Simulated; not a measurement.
# ScCuO2: reading a single point

```
Cu Sc O
1.0
     3.26966    0.00000    0.00000
    -1.63483    2.83161    0.00000
     0.00000    0.00000   11.58385
Cu Sc O
2 2 4
Direct
  0.33330 0.66670 0.25000
  0.66660 0.33330 0.75000
  0.00000 0.00000 0.00000
  0.00000 0.00000 0.50000
  0.33330 0.66670 0.08955
  0.66660 0.33330 0.58955
  0.33330 0.66670 0.41045
  0.66670 0.33340 0.91045
```

The numbers come from plane-wave PAW DFT: r2SCAN, with U_eff = 1.95 eV on Cu d (all-electron-ortho-atomic projectors), no spin polarisation, 500 eV, 9×9×3 Γ-centred k points, fermi-dirac occupations (width 0.1254 eV). Nothing was relaxed.

Task: What does the stress say?

Result: The pressure is -7.1 GPa (compression positive), so with the atoms held at these fractions the cell would first shrink. The principal stresses -8.5, -6.5, -6.5 GPa differ, so its shape would change too.

Task: Which orbitals make up the band edges?

Result: Within 0.7 eV of the edges, the states project mainly on Cu d (65 %) and O p (22 %) below the gap and on Sc d (50 %) and Cu s (17 %) above it.

Task: Is there a gap, and of what kind?

Result: The gap is 2.87 eV, indirect (the least direct gap found is 2.90 eV). A semilocal functional usually gives too small a gap.

Task: Which element gives electrons and which takes them?

Result: Bader charges in e: Sc +2.11, Cu +0.57, O -1.34. In the mean Sc gives up most and O takes most.

Origin: a database entry at a rescaled volume.

The run behind this (8 atoms in its input) took 85 s on one thread (processor not recorded). The program was a development build.
